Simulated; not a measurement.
**Trial inputs on HfPd**

The reference input for the program (plane-wave DFT with PAW):

```yaml
crystal:
  lattice:
    - [3.30558441, 0.0, 0.0]
    - [0.0, 3.30558441, 0.0]
    - [0.0, 0.0, 3.30558441]
  atoms:
    - { symbol: Hf, position: [0.0, 0.0, 0.0] }
    - { symbol: Pd, position: [0.5, 0.5, 0.5] }
basis:
  ecutwfc: 420
kpoints:
  mp_grid: { grid: [4, 4, 4] }
hamiltonian:
  xc: pbe
scf:
  occupations: { method: gaussian, width: 0.1 }
output:
  forces: true
  stress: true
  eigenvalues: true
```

Command:

```bash
dft run input.yaml --threads 1 --pin off --max-ram 1331MiB --backend cpu --events-out ev --progress --plain --runs-dir out
```

The run converges in 6 SCF iterations on 10 irreducible k-points: pressure 2.48 GPa, no gap.

The inputs are trials, many of them unsound on purpose. Their numbers show the effect of the settings and aren't properties of the material. Each trial's input is given as a difference from the reference's; energies are extrapolated to zero smearing where there is one, and pressure is positive in compression. Charged cells sit in a uniform background, and their pressures hang on that convention.

Trial 1:

```diff
 basis:
-  ecutwfc: 420
+  ecutwfc: 310
 scf:
+  mixing: { algorithm: broyden, preconditioner: ldos }
+  initial_density: { chi_scale: 0, normalization: atom }
+  max_iter: 94
```

The run converges in 10 SCF iterations on 10 irreducible k-points: energy 85.6 meV per atom above the reference, pressure 2.84 GPa, no gap. It warns that the cutoff lies under the recommended one, 420 eV for these potentials.

Trial 2:

```diff
 hamiltonian:
+  dispersion: d4
```

The run converges in 6 SCF iterations on 10 irreducible k-points: pressure -0.43 GPa, no gap.

Trial 3 (volume scaled):

```diff
 crystal:
   lattice:
-    - [3.30558441, 0.0, 0.0]
-    - [0.0, 3.30558441, 0.0]
-    - [0.0, 0.0, 3.30558441]
+    - [3.1808326427, 0.0, 0.0]
+    - [0.0, 3.1808326427, 0.0]
+    - [0.0, 0.0, 3.1808326427]
```

The run converges in 6 SCF iterations on 10 irreducible k-points: energy 166 meV per atom above the reference, pressure 26.87 GPa, no gap.

Trial 4:

```diff
 basis:
-  ecutwfc: 420
+  ecutwfc: "10 Ha"
 kpoints:
-  mp_grid: { grid: [4, 4, 4] }
+  mp_grid: { grid: [2, 2, 2] }
+  band_path: { path: [[0, 0, 0], [0.5, 0, 0], [0.5, 0.5, 0.5]], npoints: 4 }
 scf:
-  occupations: { method: gaussian, width: 0.1 }
+  occupations: { method: cold, width: 1.0 }
+  convergence: { dr2_threshold: "1e-4 eV" }
+  max_iter: 68
```

The run converges in 5 SCF iterations on 4 irreducible k-points: energy 728 meV per atom above the reference, pressure 2.09 GPa, no gap. It warns that the cutoff lies under the recommended one, 420 eV for these potentials; that the SCF threshold is loose for the forces; that the SCF threshold is loose for the stress.

Trial 5 (volume scaled):

```diff
 crystal:
   lattice:
-    - [3.30558441, 0.0, 0.0]
-    - [0.0, 3.30558441, 0.0]
-    - [0.0, 0.0, 3.30558441]
+    - [3.5029228479, 0.0, 0.0]
+    - [0.0, 3.5029228479, 0.0]
+    - [0.0, 0.0, 3.5029228479]
 scf:
-  occupations: { method: gaussian, width: 0.1 }
+  occupations: { method: methfessel_paxton, width: 0.062 }
```

The run converges in 6 SCF iterations on 10 irreducible k-points: energy 191 meV per atom above the reference, pressure -16.86 GPa, no gap.

Trial 6:

```diff
+total_charge: 0.5
 basis:
-  ecutwfc: 420
+  ecutwfc: 560
 kpoints:
-  mp_grid: { grid: [4, 4, 4] }
+  mp_grid: { grid: [2, 2, 2], shift: [0.5, 0.5, 0.5] }
 scf:
-  occupations: { method: gaussian, width: 0.1 }
+  occupations: { method: fermi_dirac, width: 0.064 }
+  max_iter: 80
+  convergence: { dr2_threshold: "1e-7 eV" }
```

The run converges in 8 SCF iterations on 1 irreducible k-point: pressure 10.07 GPa (with the neutralising background of the charged cell), no gap. It warns that the SCF threshold is loose for the stress.

Trial 7:

```diff
 scf:
-  occupations: { method: gaussian, width: 0.1 }
+  occupations: { method: fermi_dirac, width: 0.18 }
+  max_iter: 20
```

The run converges in 6 SCF iterations on 10 irreducible k-points: energy 13.3 meV per atom below the reference, pressure 2.92 GPa, no gap.

Trial 8:

```diff
 hamiltonian:
-  xc: pbe
+  xc: pbesol
 scf:
-  occupations: { method: gaussian, width: 0.1 }
+  occupations: { method: tetrahedron }
+  eigensolver: { real_solve: false }
+  convergence: { dr2_threshold: "1e-9 eV" }
+  max_iter: 96
```

The run converges in 9 SCF iterations on 10 irreducible k-points: pressure -3.25 GPa, no gap. It warns that the printed bands weren't solved further after the SCF; that the SCF threshold is loose for the stress; that forces and stress under tetrahedra may miss the energy's slope.

Wall times with 2 atoms in the input: PBE single point (7 runs), 1.9 to 2.9 s each; PBE+D4 single point, 2.2 s; PBEsol single point, 3.9 s. They ran on one thread (processor not recorded). This isn't a like-for-like benchmark. The program was a development build.
